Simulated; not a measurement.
Method: DFT PBE, scalar-relativistic, plane waves, PAW. All cells share a 420 eV cutoff and Γ-centred k meshes spaced at most about 0.3 Å⁻¹ (about 0.25 or finer for metals, 2π included). No spin polarisation.

All energies are static (0 K, no zero-point motion).

Two forms of Mo3Os were relaxed alike.

A.

Space group Fm-3m (No. 225). a = 6.277 Å, b = 6.277 Å, c = 6.277 Å, α = 90.00°, β = 90.00°, γ = 90.00°
```json
{"atom": "Mo", "site": "8c", "symmetry": "-43m", "x": "0.2500", "y": "0.7500", "z": "0.7500"}
{"atom": "Mo", "site": "4b", "symmetry": "m-3m", "x": "0.5000", "y": "0.0000", "z": "0.0000"}
{"atom": "Os", "site": "4a", "symmetry": "m-3m", "x": "0.0000", "y": "0.0000", "z": "0.0000"}
```

B.

Space group P6_3/mmc (No. 194). a = 5.620 Å, b = 5.620 Å, c = 4.534 Å, α = 90.00°, β = 90.00°, γ = 120.00°
| atom | site | symmetry | x | y | z |
| --- | --- | --- | --- | --- | --- |
| Mo | 6h | mm2 | 0.8316 | 0.6631 | 0.2500 |
| Os | 2c | -6m2 | 0.3333 | 0.6667 | 0.2500 |

**Question.** Which form is favoured at zero pressure, and by what margin per atom?

**Answer.** A is lower, by 104 meV/atom. A has the BiF3 (D0_3) type, space group Fm-3m (No. 225), 15.5 Å³/atom and no gap on its mesh; B has the Ni3Sn (D0_19) type, space group P6_3/mmc (No. 194), 15.5 Å³/atom and no gap. Counting all near atoms (those within 1.25 times the shortest distance at each site; a plus sign parts nearer from farther groups), A has Mo 8+6, Os 8+6 and B has Mo 12, Os 12. Even the lower one lies +0.15 eV/atom against the reference forms of the elements (uncorrected), so neither is stable at this level. In A, Mo on a site of symmetry -43m is surrounded by 4 Mo at 2.72 Å, 4 Os at 2.72 Å and 6 Mo at 3.14 Å; around Mo on a site of symmetry m-3m lie 8 Mo at 2.72 Å and 6 Os at 3.14 Å; Os has 8 Mo at 2.72 Å and 6 Mo at 3.14 Å. In B, Mo is surrounded by 4 Os at 2.78–2.81 Å and 8 Mo at 2.78–2.84 Å; around Os lie 12 Mo at 2.78–2.81 Å. Both come from invented guesses. The lowest form computed isn't among them: it has the A15 type, space group Pm-3n (No. 223), 15.5 Å³/atom, is reached from a cell as deposited in COD and lies 141 meV/atom below the best shown.

Spin–orbit coupling, which can matter for Os, is left out. Cells relaxed within their symmetry can be saddle points. Some candidate types were left out of the draw beforehand, so a known form may be missing.
